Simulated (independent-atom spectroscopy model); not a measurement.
Data sheet for KSb₄F₁₃ from an independent-atom model

Density 4.563 g/cm³ (from a DFT-relaxed cell); formula mass 773 g/mol; mass fractions K 5.1 %, Sb 63.0 %, F 31.9 %.

**X-ray optical constants.** Calculated from Henke scattering factors for independent atoms, n = 1 − δ + iβ; rough below about 100 eV and near edges. The attenuation length counts photoabsorption alone, and no critical angle is given where β exceeds 0.3 δ.

```csv
hν (eV),δ,β,attenuation length (μm),critical angle (°)
91.84,5.045e-02,4.567e-02,0.0235,–
285,4.992e-03,1.097e-03,0.315,5.72
1486.7,3.564e-04,8.896e-05,0.746,1.53
1740,2.629e-04,5.189e-05,1.09,1.31
1770,2.542e-04,4.892e-05,1.14,1.29
2600,1.171e-04,1.276e-05,2.97,0.877
2840,9.756e-05,9.310e-06,3.73,0.800
5414.7,2.765e-05,3.924e-06,4.64,0.426
6403.8,2.021e-05,2.142e-06,7.19,0.364
22162.9,1.676e-06,2.067e-08,215,0.105
```

The total electron density is 1.21 per Å³.

**Electron-excited X-ray lines.** Simulated for a thin foil from relativistic binary-encounter-Bethe cross sections with tabulated yields, Coster-Kronig feeding and branching; no absorption or detector response. Only a fixed set of main lines is modelled (Kα, Kβ; from Sc Lℓ, Lη, Lα, Lβ1-4,6,15, Lγ1-3; from Gd Mα and Mβ, which are rough), and Siegbahn partners within 80 eV are merged at their weighted mean. Lines under 0.5 % are left out.

Conditions: 100 keV beam, spectrum up to 10 keV.

```csv
energy (keV),assignment,relative intensity
0.677,"F Kα1,2",100.0
3.188,Sb Lℓ,2.0
3.313,"K Kα1,2",12.3
3.437,Sb Lη,0.65
3.590,"K Kβ1,3",1.4
3.604,"Sb Lα1,2",52.1
3.844,Sb Lβ1,22.7
3.915,"Sb Lβ3,4",8.7
4.101,"Sb Lβ2,15",6.6
4.349,Sb Lγ1,2.9
4.600,"Sb Lγ2,3",1.8
```

**Photoelectron survey.** Simulated survey. Each area is atoms × Dirac-Hartree-Slater cross section × dipole angular factor (unpolarised light) × TPP-2M mean free path, with flat transmission and tabulated elemental binding energies, so there are no chemical shifts. The TPP-2M gap parameter is set to 0, which shortens the paths if the solid is an insulator. Listed are full shells bound by more than 14 eV, with kinetic energy above 150 eV and area above 1 % of the strongest (a doublet is listed only if both partners pass the cuts on binding and kinetic energy, and then whole if its stronger partner passes 1 %); Auger lines and the 2s levels of N, O and F are left out, and shallow levels are bands in real solids.

Conditions: photon energy 1253.6 eV, 54.7° between source and analyser.

Peaks as binding energy (eV) (assignment, relative intensity): 32.1 (Sb 4d5/2, 16.4), 33.3 (Sb 4d3/2, 11.4), 95.6 (Sb 4p, 21.5), 153.2 (Sb 4s, 6.0), 294.6 (K 2p3/2, 5.2), 297.3 (K 2p1/2, 2.6), 378.6 (K 2s, 3.6), 528.2 (Sb 3d5/2, 100.0), 537.5 (Sb 3d3/2, 68.2), 685.4 (F 1s, 73.5), 766.4 (Sb 3p3/2, 38.1), 812.7 (Sb 3p1/2, 16.8), 940.0 (Sb 3s, 9.6).

**X-ray fluorescence.** Calculated with the Sherman equation for a thick sample under monochromatic light: primary fluorescence only, ideal detector. Only a fixed set of main lines is modelled (Kα, Kβ; from Sc Lℓ, Lη, Lα, Lβ1-4,6,15, Lγ1-3; from Gd Mα and Mβ, which are rough), and Siegbahn partners within 80 eV are merged at their weighted mean. Lines under 1 keV or 0.3 % are left out.

Conditions: 15 keV photons, incidence 45°, take-off 45° from the surface.

```csv
energy (keV),assignment,relative intensity,depth (μm)
3.188,Sb Lℓ,2.8,3.3
3.313,"K Kα1,2",13.4,3.6
3.437,Sb Lη,1.3,3.9
3.590,"K Kβ1,3",1.9,4.3
3.604,"Sb Lα1,2",100.0,4.4
3.844,Sb Lβ1,52.8,4.4
3.915,"Sb Lβ3,4",35.6,4.6
3.980,Sb Lβ6,0.85,4.8
4.101,"Sb Lβ2,15",14.8,5.1
4.349,Sb Lγ1,4.0,2.6
4.600,"Sb Lγ2,3",3.6,2.3
```

The depth is the 1/e sampling depth of each line in this geometry.
